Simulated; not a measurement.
Crystal: YbAs.

```
Yb As
1.0
     0.00000    2.84900    2.84900
     2.84900    0.00000    2.84900
     2.84900    2.84900    0.00000
Yb As
1 1
Direct
  0.00000 0.00000 0.00000
  0.50000 0.50000 0.50000
```

Base run:

- Program: an electronic-structure code
- Functional: PBE
- Potentials or basis: all-electron LAPW, scalar-relativistic
- Cutoff: 269 eV (chosen from the basis error)
- Basis error allowed: 0.001 eV/atom
- k mesh: 8 × 8 × 8
- Occupations: fermi-dirac, width 0.05 eV
- Spin: collinear spin, ferromagnetic start
- Starting moments: [1.0, 0.0] μB

Its results: pressure 3.7 GPa; net moment 0.00 μB per cell.

Q: The run is repeated on the same cell with these changes: occupations from fermi-dirac, width 0.05 eV to gaussian, width 0.023 eV. What comes out?

A: Pressure 3.6 GPa; net moment 0.17 μB per cell; site moments Yb +0.15; As +0.01 μB.

Caveats: an open f shell can end in a state above the lowest; the starting moments weren't kept (some runs).

Wall time of the runs with 2 atoms in the input: PBE single point, 32 s; PBE band structure, 44 s. They ran on 2 threads of Arm Neoverse V1. This isn't a like-for-like benchmark. The hosts were shared, and the program was a development build.
